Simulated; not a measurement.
Crystal: Na2S.

```
S Na
1.0
     0.00000    3.27350    3.27350
     3.27350    0.00000    3.27350
     3.27350    3.27350    0.00000
S Na
1 2
Direct
  0.00000 0.00000 0.00000
  0.75000 0.75000 0.75000
  0.25000 0.25000 0.25000
```

Program: an electronic-structure code. Alike in all runs: task band structure; potentials or basis all-electron LAPW, scalar-relativistic; no spin polarisation; cell as given; k mesh 7 × 7 × 7; cutoff (eV) 144; smearing fermi-dirac 0.05 eV; basis error allowed 0.002 eV/atom.

Order these runs on this cell by their band gap on the k mesh, lowest first.
A. level PBE
B. level LDA
C. level r2SCAN

B (2.24 eV), A (2.48 eV), C (3.03 eV).

Time and hardware: 3 timed runs behind this (inputs of 3 atoms) needed 3.2 to 4.3 s of wall time each, on 2 threads of Arm Neoverse V1 or Arm Neoverse V2. The hosts were shared, so the times are rough. The program was a development build.
